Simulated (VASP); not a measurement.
# Cu2O (Cuprite) (Pn-3m) in VASP: notebook

One crystal, Cu2O (Cuprite), is run at these levels: revPBE, BLYP, PW91, AM05; tasks: relaxation of cell and atoms.

Program: VASP 6.6.1. These are calculated values, not measurements. Logs are shortened: lines on timing, memory, paths and dates and some standing lists are left out, and cuts for length are marked.

## (1) The crystal as given

Symmetry: Pn-3m, No. 224, cubic system. Conventional cell: a = 4.260 Å, b = 4.260 Å, c = 4.260 Å, α = 90.00°, β = 90.00°, γ = 90.00°. Cu (site symmetry -3m) is surrounded by 2 O at 1.84 Å. O (site symmetry -43m) is surrounded by 4 Cu at 1.84 Å.

## (2) Relaxation of cell and atoms, revPBE

The input, INCAR:

```
SYSTEM = Cu2O
PREC = Accurate
ENCUT = 600
EDIFF = 1E-6
ISMEAR = -1
SIGMA = 0.05
LREAL = .FALSE.
LASPH = .TRUE.
NELM = 60
ALGO = Normal
ISIF = 3
LWAVE = .FALSE.
LCHARG = .FALSE.
GGA = RE
IBRION = 2
NSW = 40
EDIFFG = -0.02
```

The input, KPOINTS:

```
regular mesh
0
G
  6 6 6
  0 0 0
```

The input, POSCAR:

```
Cu2O
1.0
    4.2600000000      0.0000000000      0.0000000000
    0.0000000000      4.2600000000      0.0000000000
    0.0000000000      0.0000000000      4.2600000000
Cu O
4 2
Direct
    0.7500000000      0.2500000000      0.7500000000
    0.7500000000      0.7500000000      0.2500000000
    0.2500000000      0.7500000000      0.7500000000
    0.2500000000      0.2500000000      0.2500000000
    0.5000000000      0.5000000000      0.5000000000
    0.0000000000      0.0000000000      0.0000000000
```

Potentials or basis: VASP PAW PBE potentials, release 64 (Cu, O).

On the command line:

```sh
$ cat potpaw_PBE.64/Cu/POTCAR potpaw_PBE.64/O/POTCAR > POTCAR
$ mpirun -np 1 vasp_std > vasp.out
```

OUTCAR:

```text
SYSTEM = Cu2O
   PREC = Accurate
   ENCUT = 600
   EDIFF = 1E-6
   ISMEAR = -1
   LREAL = .FALSE.
   LASPH = .TRUE.
   NELM = 60
   ISIF = 3
   GGA = RE
   IBRION = 2
   NSW = 40
   EDIFFG = -0.02

 ion  position               nearest neighbor table
   1  0.750  0.250  0.750-   5 1.84   6 1.84
   2  0.750  0.750  0.250-   5 1.84   6 1.84
   3  0.250  0.750  0.750-   5 1.84   6 1.84
   4  0.250  0.250  0.250-   5 1.84   6 1.84
   5  0.500  0.500  0.500-   1 1.84   2 1.84   3 1.84   4 1.84
   6  0.000  0.000  0.000-   1 1.84   2 1.84   3 1.84   4 1.84

  LATTYP: Found a simple cubic cell.
 ALAT       =     4.2600000000

  Lattice vectors:

 A1 = (   4.2600000000,   0.0000000000,   0.0000000000)
 A2 = (   0.0000000000,   4.2600000000,   0.0000000000)
 A3 = (   0.0000000000,   0.0000000000,   4.2600000000)

Analysis of symmetry for initial positions (statically):
=====================================================================
 Subroutine PRICEL returns:
 Original cell was already a primitive cell.

 Routine SETGRP: Setting up the symmetry group for a
 simple cubic supercell.

 Subroutine GETGRP returns: Found 48 space group operations
 (whereof 24 operations were pure point group operations)
 out of a pool of 48 trial point group operations.

The static configuration has the point symmetry T_d .
 The point group associated with its full space group is O_h .

Analysis of symmetry for dynamics (positions and initial velocities):
=====================================================================
 Subroutine PRICEL returns:
 Original cell was already a primitive cell.

 Routine SETGRP: Setting up the symmetry group for a
 simple cubic supercell.

 Subroutine GETGRP returns: Found 48 space group operations
 (whereof 24 operations were pure point group operations)
 out of a pool of 48 trial point group operations.

The dynamic configuration has the point symmetry T_d .
 The point group associated with its full space group is O_h .

 Subroutine INISYM returns: Found 48 space group operations
 (whereof 24 operations are pure point group operations),
 and found     1 'primitive' translations

----------------------------------------------------------------------------------------

                                     Primitive cell

  volume of cell :      77.3088

  direct lattice vectors                    reciprocal lattice vectors
     4.260000000  0.000000000  0.000000000     0.234741784  0.000000000  0.000000000
     0.000000000  4.260000000  0.000000000     0.000000000  0.234741784  0.000000000
     0.000000000  0.000000000  4.260000000     0.000000000  0.000000000  0.234741784

  length of vectors
     4.260000000  4.260000000  4.260000000     0.234741784  0.234741784  0.234741784

  position of ions in fractional coordinates (direct lattice)
     0.750000000  0.250000000  0.750000000
     0.750000000  0.750000000  0.250000000
     0.250000000  0.750000000  0.750000000
     0.250000000  0.250000000  0.250000000
     0.500000000  0.500000000  0.500000000
     0.000000000  0.000000000  0.000000000

  ion indices of the primitive-cell ions
   primitive index   ion index
                 1           1
                 2           2
                 3           3
                 4           4
                 5           5
                 6           6

----------------------------------------------------------------------------------------

 KPOINTS: regular mesh

Automatic generation of k-mesh.
 Grid dimensions read from file:
 generate k-points for:    6    6    6

 Generating k-lattice:

  Cartesian coordinates                     Fractional coordinates (reciprocal lattice)
     0.039123631  0.000000000  0.000000000     0.166666667  0.000000000  0.000000000
     0.000000000  0.039123631  0.000000000     0.000000000  0.166666667  0.000000000
     0.000000000  0.000000000  0.039123631     0.000000000  0.000000000  0.166666667

  Length of vectors
     0.039123631  0.039123631  0.039123631

  Shift w.r.t. Gamma in fractional coordinates (k-lattice)
     0.000000000  0.000000000  0.000000000

 Subroutine IBZKPT returns following result:
 ===========================================

 Found     20 irreducible k-points:

 Following reciprocal coordinates:
            Coordinates               Weight
  0.000000  0.000000  0.000000      1.000000
  0.166667  0.000000  0.000000      6.000000
  0.333333  0.000000  0.000000      6.000000
  0.500000  0.000000  0.000000      3.000000
  0.166667  0.166667  0.000000     12.000000
  0.333333  0.166667  0.000000     24.000000
[... 12 lines left out ...]
  0.500000  0.500000  0.333333      6.000000
  0.500000  0.500000  0.500000      1.000000
   k-points           NKPTS =     20   k-points in BZ     NKDIM =     20   number of bands    NBANDS=     33
   number of dos      NEDOS =    301   number of ions     NIONS =      6
   total plane-waves  NPLWV =  46656
   dimension x,y,z NGX =    36 NGY =   36 NGZ =   36
   dimension x,y,z NGXF=    72 NGYF=   72 NGZF=   72
   ions per type =               4   2
   NGX,Y,Z   is equivalent  to a cutoff of  14.05, 14.05, 14.05 a.u.
   NGXF,Y,Z  is equivalent  to a cutoff of  28.10, 28.10, 28.10 a.u.
 SYSTEM =  Cu2O
   PREC   = accura    normal or accurate (medium, high low for compatibility)
   ISTART =      0    job   : 0-new  1-cont  2-samecut
   ICHARG =      2    charge: 1-file 2-atom 10-const
   ISPIN  =      1    spin polarized calculation?
   LNONCOLLINEAR =      F non collinear calculations
   LSORBIT =      F    spin-orbit coupling
   LASPH  =      T    aspherical Exc in radial PAW
   ENCUT  =  600.0 eV  44.10 Ry    6.64 a.u.   8.51  8.51  8.51*2*pi/ulx,y,z
   NELM   =     60;   NELMIN=  2; NELMDL= -5     # of ELM steps
   EDIFF  = 0.1E-05   stopping-criterion for ELM
   LREAL  =      F    real-space projection
   EDIFFG = -.2E-01   stopping-criterion for IOM
   NSW    =     40    number of steps for IOM
   IBRION =      2    ionic relax: 0-MD 1-quasi-New 2-CG
   NFREE  =      1    steps in history (QN), initial steepest desc. (CG)
   ISIF   =      3    stress and relaxation
   ISYM   =      2    0-nonsym 1-usesym 2-fastsym
   POTIM  = 0.5000    time-step for ionic-motion
   TEBEG  =    0.0;   TEEND  =   0.0 temperature during run
   PSTRESS=    0.0 pullay stress
   NELECT =      56.0000    total number of electrons
   NUPDOWN=      -1.0000    fix difference up-down
   EMIN   =  10.00;   EMAX   =-10.00  energy-range for DOS
   EFERMI =   0.00;   METHOD = LEGACY
   ISMEAR =    -1;   SIGMA  =   0.05  broadening in eV -4-tet -1-fermi 0-gaus
   EFERMI_NEDOS =   21; number of points for ismear=-14 and -15
   IALGO  =     38    algorithm
   IMIX   =      4    mixing-type and parameters
     AMIX     =   0.40;   BMIX     =  1.00
     AMIX_MAG =   1.60;   BMIX_MAG =  1.00
  volume/ion in A,a.u.               =      12.88        86.95
  Fermi-wavevector in a.u.,A,eV,Ry     =   1.470261  2.778391 29.411289  2.161669
  Thomas-Fermi vector in A             =   2.585540
   LORBIT       =      0    0 simple, 1 ext, 2 COOP (PROOUT), +10 PAW based schemes
   GGA     = RE    functional components
   LHFCALC =     F    Hartree Fock is set to
   AEXX    =    0.0000 exact exchange contribution
   IVDW    =     0    specifies the selected vdW correction
   LEPSILON=     F    determine dielectric tensor
   LRPA    =     F    only Hartree local field effects (RPA)
 conjugate gradient relaxation of ions
 non-spin polarized calculation
  energy-cutoff  :      600.00
  volume of cell :       77.31
 maximum number of plane-waves:      2601
 NGX is ok and might be reduce to    36
   NGX = 17   NGY = 17   NGZ = 17

--------------------------------------- Ionic step        1  -------------------------------------------

 number of electron      55.9999976 magnetization

 Free energy of the ion-electron system (eV)
  ---------------------------------------------------
  ext. energy  EPLUGINS =         0.00000000
  ---------------------------------------------------
  free energy    TOTEN  =       -25.07480476 eV

  energy without entropy =      -25.07472406  energy(sigma->0) =      -25.07476441

 E-fermi :   5.2266     XC(G=0): -10.9112

 val. band max:        4.9079754908   @ k =   0.0000   0.0000   0.0000
 cond. band min:       5.4481381209   @ k =   0.0000   0.0000   0.0000
 fundamental gap:      0.5401626301
 Fermi energy:         5.2265866368

 k-point     1 :       0.0000    0.0000    0.0000
  band No.  band energies     occupation
      1     -15.3339      2.00000
      2     -14.6049      2.00000
      3      -2.3388      2.00000
      4      -2.3388      2.00000
      5      -2.3388      2.00000
      6       0.0513      2.00000
[... 771 lines left out ...]
 POSITION                                       TOTAL-FORCE (eV/Angst)
 -----------------------------------------------------------------------------------
      3.28457      1.09486      3.28457         0.000000     -0.000000      0.000000
      3.28457      3.28457      1.09486         0.000000      0.000000      0.000000
      1.09486      3.28457      3.28457        -0.000000     -0.000000     -0.000000
      1.09486      1.09486      1.09486        -0.000000      0.000000      0.000000
      2.18971      2.18971      2.18971        -0.000000      0.000000      0.000000
      4.37943      0.00000     -0.00000        -0.000000      0.000000      0.000000
 -----------------------------------------------------------------------------------
    total drift:                                0.000000      0.000000     -0.000000

  FREE ENERGIE OF THE ION-ELECTRON SYSTEM (eV)
  ---------------------------------------------------
  free  energy   TOTEN  =       -25.1651592311 eV

  energy  without entropy=      -25.1648138499  energy(sigma->0) =      -25.16498654

--------------------------------------- Ionic step        3  -------------------------------------------

 number of electron      55.9999959 magnetization

 Free energy of the ion-electron system (eV)
  ---------------------------------------------------
  ext. energy  EPLUGINS =         0.00000000
  ---------------------------------------------------
  free energy    TOTEN  =       -25.17679277 eV

  energy without entropy =      -25.17654955  energy(sigma->0) =      -25.17667116

 E-fermi :   4.5066     XC(G=0): -10.5801

 val. band max:        4.2474167830   @ k =   0.0000   0.0000   0.0000
 cond. band min:       4.6621963708   @ k =   0.0000   0.0000   0.0000
 fundamental gap:      0.4147795878
 Fermi energy:         4.5065829584

 k-point     1 :       0.0000    0.0000    0.0000
  band No.  band energies     occupation
      1     -15.5039      2.00000
      2     -14.8841      2.00000
      3      -2.4864      2.00000
      4      -2.4864      2.00000
      5      -2.4864      2.00000
      6      -0.2359      2.00000
[... 731 lines left out ...]
 POSITION                                       TOTAL-FORCE (eV/Angst)
 -----------------------------------------------------------------------------------
      3.26053      1.08684      3.26053        -0.000000      0.000000     -0.000000
      3.26053      3.26053      1.08684        -0.000000      0.000000      0.000000
      1.08684      3.26053      3.26053         0.000000     -0.000000      0.000000
      1.08684      1.08684      1.08684         0.000000     -0.000000     -0.000000
      2.17369      2.17369      2.17369         0.000000     -0.000000      0.000000
     -0.00000      0.00000      0.00000         0.000000     -0.000000      0.000000
 -----------------------------------------------------------------------------------
    total drift:                                0.000000      0.000000      0.000000

  FREE ENERGIE OF THE ION-ELECTRON SYSTEM (eV)
  ---------------------------------------------------
  free  energy   TOTEN  =       -25.1767927705 eV

  energy  without entropy=      -25.1765495542  energy(sigma->0) =      -25.17667116

 reached required accuracy - stopping structural energy minimisation
```

Wall time 72 s (1 thread of Intel Xeon 6975P-C (Granite Rapids), shared host); peak memory 0.23 GiB.

What came out:

| Item | Value |
| --- | --- |
| Free energy | -25.1768 eV |
| Relaxed volume | 13.69 Å³/atom |
| Relaxed cell | a = 4.347 Å, b = 4.347 Å, c = 4.347 Å, α = 90.00°, β = 90.00°, γ = 90.00° |
| Space group after relaxing (to 0.05 Å) | Pn-3m (No. 224) |
| Energy gained by relaxing | 17.0 meV/atom |
| Ionic steps | 3 |
| Pressure after relaxing | 0.0 GPa |
| Band gap on the k mesh | 0.41 eV, direct |

The path:
| step | energy change (eV) | largest force (eV/Å) | pressure (GPa) | volume (Å³) |
| --- | --- | --- | --- | --- |
| 1 | 0.0000 | 0.0000 | 7.23 | 77.31 |
| 2 | -0.0904 | 0.0000 | -1.98 | 83.99 |
| 3 | -0.1020 | 0.0000 | 0.02 | 82.16 |

Final structure:
```
Cu O
1.0
     4.34737    0.00000    0.00000
     0.00000    4.34737    0.00000
     0.00000    0.00000    4.34737
Cu O
4 2
Direct
  0.75000 0.25000 0.75000
  0.75000 0.75000 0.25000
  0.25000 0.75000 0.75000
  0.25000 0.25000 0.25000
  0.50000 0.50000 0.50000
  0.00000 0.00000 0.00000
```

Levels at points of the mesh, in eV from the valence-band top:
```
           k point  band 25  band 26  band 27  band 28  band 29  band 30  band 31  band 32
(0.00, 0.00, 0.00)    -1.45     0.00     0.00     0.00     0.41     1.46     1.46     7.62
(0.50, 0.00, 0.00)    -1.10    -1.10    -0.35    -0.35     2.14     2.14     4.28     4.28
(0.50, 0.50, 0.00)    -1.11    -1.11    -0.60    -0.60     1.91     1.91     3.75     3.75
(0.50, 0.50, 0.50)    -0.93    -0.52    -0.52    -0.52     2.57     2.57     2.57     4.70
```

Caveat: the PAW data sets were made with another functional, which shifts forces and pressure a little.

## (3) Relaxation of cell and atoms, BLYP

The input, INCAR:

```
PREC = Accurate ; ENCUT = 600
EDIFF = 1E-7 ; ISMEAR = -1
SIGMA = 0.05 ; LREAL = False
LASPH = True ; NELM = 100
ALGO = Normal ; ISIF = 3
LWAVE = False ; LCHARG = False
GGA = B5 ; ALDAX = 1.0
AGGAX = 1.0 ; AGGAC = 1.0
ALDAC = 0.0 ; IBRION = 2
NSW = 60 ; EDIFFG = -0.02
```

The input, KPOINTS:

```
Automatic mesh
0
Gamma
  6 6 6
```

POSCAR is that of step 2.

Potentials or basis: VASP PAW PBE potentials, release 64 (Cu, O).

On the command line:

```sh
$ cat potpaw_PBE.64/Cu/POTCAR potpaw_PBE.64/O/POTCAR > POTCAR
$ mpirun -np 1 vasp_std > vasp.out
```

Wall time 2.1 min (1 thread of Intel Xeon 6975P-C (Granite Rapids), shared host); peak memory 0.23 GiB.

The run converged. Its results:

```yaml
Free_energy: -24.8929 eV
Relaxed_volume: 13.98 Å³/atom
Relaxed_cell: a = 4.377 Å, b = 4.377 Å, c = 4.377 Å, α = 90.00°, β = 90.00°, γ = 90.00°
Space_group_after_relaxing_to_0.05_Å: Pn-3m (No. 224)
Energy_gained_by_relaxing: 30.6 meV/atom
Ionic_steps: 3
Pressure_after_relaxing: 0.0 GPa
Band_gap_on_the_k_mesh: 0.49 eV, direct
```

The path:
```csv
step,energy change (eV),largest force (eV/Å),pressure (GPa),volume (Å³)
1,0.0000,0.0000,9.63,77.31
2,-0.1639,0.0000,-2.58,86.30
3,-0.1836,0.0000,0.00,83.88
```

Final structure:
```xyz
6
Lattice="4.3774 0.0000 0.0000 0.0000 4.3774 0.0000 0.0000 0.0000 4.3774" Properties=species:S:1:pos:R:3 pbc="T T T"
Cu    3.2831    1.0944    3.2831
Cu    3.2831    3.2831    1.0944
Cu    1.0944    3.2831    3.2831
Cu    1.0944    1.0944    1.0944
O     2.1887    2.1887    2.1887
O     0.0000    0.0000    0.0000
```

Levels at points of the mesh, in eV from the valence-band top:
```csv
k point,band 26,band 27,band 28,band 29,band 30,band 31
"(0.00, 0.00, 0.00)",0.00,0.00,0.00,0.49,1.73,1.73
"(0.50, 0.00, 0.00)",-1.05,-0.34,-0.34,2.21,2.21,4.45
"(0.50, 0.50, 0.00)",-1.07,-0.57,-0.57,2.06,2.06,3.83
"(0.50, 0.50, 0.50)",-0.51,-0.51,-0.51,2.79,2.79,2.79
```

Caveat: the PAW data sets were made with another functional, which shifts forces and pressure a little.

## (4) Relaxation of cell and atoms, PW91

The input, INCAR:

```
  ALGO = Fast
  EDIFF = 1E-7
  EDIFFG = -0.02
  ENCUT = 600
  GGA = 91
  IBRION = 2
  ISIF = 3
  ISMEAR = -1
  LASPH = T
  LCHARG = F
  LREAL = F
  LWAVE = F
  NELM = 60
  NSW = 60
  PREC = Accurate
  SIGMA = 0.05
```

The input, KPOINTS:

```
k-points
0
Gamma
  6 6 6
```

POSCAR is that of step 3.

On the command line:

```sh
$ cat potpaw_PBE.64/Cu/POTCAR potpaw_PBE.64/O/POTCAR > POTCAR
$ mpirun -np 1 vasp_std > vasp.out
```

Wall time 92 s (1 thread of Intel Xeon 6975P-C (Granite Rapids), shared host); peak memory 0.23 GiB.

The run converged. Its results:

```
Free energy                            : -27.5202 eV
Relaxed volume                         : 13.29 Å³/atom
Relaxed cell                           : a = 4.304 Å, b = 4.304 Å, c = 4.304 Å, α = 90.00°, β = 90.00°, γ = 90.00°
Space group after relaxing (to 0.05 Å) : Pn-3m (No. 224)
Energy gained by relaxing              : 4.6 meV/atom
Ionic steps                            : 3
Pressure after relaxing                : 0.0 GPa
Band gap on the k mesh                 : 0.49 eV, direct
```

Step by step:
```csv
step,energy change (eV),largest force (eV/Å),pressure (GPa),volume (Å³)
1,0.0000,0.0000,3.75,77.31
2,-0.0234,0.0000,-1.33,80.73
3,-0.0276,0.0000,0.02,79.74
```

Final structure:
```xyz
6
Lattice="4.3042 0.0000 0.0000 0.0000 4.3042 0.0000 0.0000 0.0000 4.3042" Properties=species:S:1:pos:R:3 pbc="T T T"
Cu    3.2281    1.0760    3.2281
Cu    3.2281    3.2281    1.0760
Cu    1.0760    3.2281    3.2281
Cu    1.0760    1.0760    1.0760
O     2.1521    2.1521    2.1521
O     0.0000    0.0000    0.0000
```

Levels at points of the mesh, in eV from the valence-band top:
| k point | band 25 | band 26 | band 27 | band 28 | band 29 | band 30 | band 31 | band 32 |
| --- | --- | --- | --- | --- | --- | --- | --- | --- |
| (0.00, 0.00, 0.00) | -1.51 | 0.00 | 0.00 | 0.00 | 0.49 | 1.39 | 1.39 | 7.77 |
| (0.50, 0.00, 0.00) | -1.15 | -1.15 | -0.37 | -0.37 | 2.22 | 2.22 | 4.28 | 4.28 |
| (0.50, 0.50, 0.00) | -1.16 | -1.16 | -0.62 | -0.62 | 1.94 | 1.94 | 3.82 | 3.82 |
| (0.50, 0.50, 0.50) | -0.96 | -0.55 | -0.55 | -0.55 | 2.54 | 2.54 | 2.54 | 4.80 |

Caveat: the PAW data sets were made with another functional, which shifts forces and pressure a little. A k mesh can miss the band edges.

(Continued in part 2 of 2.)
